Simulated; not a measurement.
Crystal: SrC2.

```
CELL_PARAMETERS angstrom
-2.05715 2.05715 3.38300
2.05715 -2.05715 3.38300
2.05715 2.05715 -3.38300
ATOMIC_POSITIONS crystal
Sr 0.00000 0.00000 0.00000
C 0.58800 0.58800 0.00000
C 0.41200 0.41200 0.00000
```

Program: an electronic-structure code. Alike in all runs: task band structure; potentials or basis built-in PAW; no spin polarisation; cell as given; cutoff (eV) 420; smearing fermi-dirac 0.05 eV.

Q: Order these runs on this cell by their band gap on the k mesh, lowest first.
A. level PBE0; k mesh 6 × 6 × 6; points for each segment of the path 4
B. level HSE06; k mesh 6 × 6 × 6; points for each segment of the path 4
C. level PBEsol; k mesh 9 × 9 × 9; points for each segment of the path 14

A: C (1.85 eV), B (3.22 eV), A (3.97 eV).

Caveats: forces of over 1 eV/Å show positions far from the minimum, so gaps and moduli don't describe the material at rest; the k mesh misses the band edges, so the gap on the mesh is wider than the one along the path (some runs).

Not every run made on this cell is shown here.

Time and hardware: 3 timed runs behind this (inputs of 3 atoms) needed 4 to 49 s of wall time each, on 2 threads of AMD EPYC 7R13 (Zen 3) or Arm Neoverse V1, plus one NVIDIA H100 GPU for 2 of the runs. The hosts were shared, so the times are rough. The program was a development build.
